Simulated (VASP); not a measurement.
Runs of VASP 6.6.1 on LaTe. It takes space group Fm-3m (No. 225, cubic). The conventional cell has a = 6.436 Å, b = 6.436 Å, c = 6.436 Å, α = 90.00°, β = 90.00°, γ = 90.00°. La (site symmetry m-3m) has 6 Te at 3.22 Å as nearest neighbours. Around Te (site symmetry m-3m) lie 6 La at 3.22 Å. 

```csv
task,level,potentials or basis,spin,cell,k mesh,cutoff (eV),grid for exact exchange (PRECFOCK),screening parameter,mesh quality,gap on the mesh (eV),pressure (GPa),relaxed volume (Å³/atom)
relaxation of cell and atoms,HSE06,"VASP PAW PBE potentials, release 64 (La, Te)",off,relaxed,4 × 4 × 4,600,Normal,0.2 1/A,coarse,none,0.0,33.48
relaxation of cell and atoms,PBEsol,"VASP PAW PBE potentials, release 64 (La, Te)",off,relaxed,7 × 7 × 7,600,-,-,not flagged,none,0.0,(a)
single point,HSE06,"VASP PAW PBE potentials, release 64 (La, Te)","SOC, no magnetisation",as given,3 × 3 × 3,520,Fast,0.2 1/A,coarse,-,0.7,-
relaxation of cell and atoms,LDA,"VASP PAW LDA potentials, release 64 (La, Te)",off,relaxed,7 × 7 × 7,600,-,-,not flagged,none,0.0,31.97
```

Alike in all rows: smearing fermi-dirac 0.05 eV.

Task: Estimate the missing entries.

Result: (a) 32.63.

Caveats: some runs use coarse meshes; the PAW data sets were made with another functional, which shifts forces and pressure a little (some runs).

A k mesh can miss the band edges, and rows without SOC leave out spin-orbit coupling on La, Te.

A gap of «none» marks a metal or a gap under the smearing width.

Runs at the PBE level aren't shown here.

Wall-clock times with 2 atoms in the input: LDA cell relaxation, 89 s; PBEsol cell relaxation, 93 s; HSE06 single point with spin-orbit coupling, 28 min; HSE06 cell relaxation, 35 min. They ran on one MPI rank of AMD EPYC 7R43 (Zen 3) or Intel Xeon Platinum 8175M (Skylake/Cascade Lake). Launch command of the longest: `mpirun -np 1 vasp_std > vasp.out`. The times give a sense of scale, and aren't a controlled comparison. The hosts were shared with other jobs.
